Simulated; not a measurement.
## Al₆Ru: competing structures

Level of theory: DFT PBE, scalar-relativistic, plane waves, PAW. All cells share a 420 eV cutoff and Γ-centred k meshes spaced at most 0.3 Å⁻¹ (0.19 for metals, 2π included).

Temperature and zero-point effects are left out. The comparison covers the computed candidates alone. The k mesh leaves about 4 meV/atom of noise in metals. No run is spin-polarised.

| # | started from | space group | atoms | V (Å³/atom) | ΔE (meV/atom) | gap on mesh (eV) |
| --- | --- | --- | --- | --- | --- | --- |
| 1 | database cell | Cmcm (No. 63) | 14 | 15.9 | 0 | 0.00 |
| 2 | a random cell | Pmmm (No. 47) | 7 | 21.4 | 330 | 0.00 |

The lowest structure: Space group Cmcm (No. 63), orthorhombic, a = 7.495 Å, b = 6.580 Å, c = 9.019 Å. Al on Wyckoff site e (4 atoms of the primitive cell) is coordinated by 2 Ru at 2.64 Å, 9 Al at 2.71–2.99 Å and 2 Al at 3.45 Å; around Al on Wyckoff site f (4 atoms of the primitive cell) lie 1 Ru at 2.52 Å and 10 Al at 2.59–2.97 Å; Al on Wyckoff site g (4 atoms of the primitive cell) has 2 Ru at 2.58–2.63 Å and 9 Al at 2.70–2.99 Å; Ru is coordinated by 10 Al at 2.52–2.64 Å. Its energy against the elements is -0.32 eV/atom. Energies over the elements count from the lowest elemental structures computed at the same level, with no empirical corrections.

Space group Cmcm (No. 63). a = 7.495 Å, b = 6.580 Å, c = 9.019 Å, α = 90.00°, β = 90.00°, γ = 90.00°
```csv
atom,site,symmetry,x,y,z
Al,8e,2..,0.3192,0.0000,0.0000
Al,8f,m..,0.5000,0.6423,0.0988
Al,8g,..m,0.3198,0.2983,0.2500
Ru,4c,m2m,0.5000,0.9643,0.2500
```

The second: Space group Pmmm (No. 47), orthorhombic, a = 2.900 Å, b = 5.837 Å, c = 8.864 Å. Around Al on Wyckoff site u (4 atoms of the primitive cell) lie 2 Ru at 2.57 Å, 6 Al at 2.65–2.90 Å and 1 Al at 3.19 Å; Al on Wyckoff site t (2 atoms of the primitive cell) is coordinated by 7 Al at 2.65–2.90 Å and 1 Ru at 3.11 Å; Ru is coordinated by 8 Al at 2.57 Å, 2 Ru at 2.90 Å and 2 Al at 3.11 Å.

Run times: 7 of the runs behind this took 1.9 s to 2.6 min of wall time each (median 34 s), on 1 to 4 threads of various Arm Neoverse and Intel Xeon processors (where recorded). Launch command of the longest: `dft run input.yaml --threads 4 --pin off --max-ram 10240MiB --backend cpu --events-out ev --progress --plain --runs-dir out`. Some hosts were shared with other jobs. The program was a development build.
